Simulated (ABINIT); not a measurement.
# BeSe in ABINIT: the effect of functional

The system is BeSe.

```
Se Be
1.0
     0.00000    2.53500    2.53500
     2.53500    0.00000    2.53500
     2.53500    2.53500    0.00000
Se Be
1 1
Cartesian
  3.8025 3.8025 3.8025
  0.0000 0.0000 0.0000
```

Alike in all runs:

| Property | Result |
| --- | --- |
| Program | ABINIT 10.8.3 (patched build) |
| Task | single point |
| Potentials or basis | JTH PAW PBE v2.0 |
| Cutoff | 626 eV |
| k mesh | 9 × 9 × 9 |
| Occupations | fermi-dirac, width 0.05 eV |
| Spin | no spin polarisation |

```csv
functional,gap on the mesh (eV),pressure (GPa)
PBE,2.61,5.3
LDA,2.45,0.7
PBEsol,2.46,2.9
RPBE,2.71,7.4
BLYP,?,?
AM05,2.53,3.2
revPBE,2.68,7.0
PW91,2.63,5.2
WC,2.46,3.1
```

Question: What does the run with functional BLYP give?

Answer: gap on the mesh 2.88 eV; pressure 8.5 GPa.

Caveats: an odd mesh through Γ misses points on the zone boundary, where band edges often lie; the PAW data sets were made with another functional, which shifts forces and pressure a little (some runs).

Cost: 8 timed runs behind this (inputs of 2 atoms) needed 11 to 17 s of wall time each (median 13 s), on one thread of Arm Neoverse V1. For example: LDA single point, 11 s; revPBE single point, 13 s; BLYP single point, 14 s; PBEsol single point, 17 s. This isn't a like-for-like benchmark. The hosts were shared, so the times are rough.
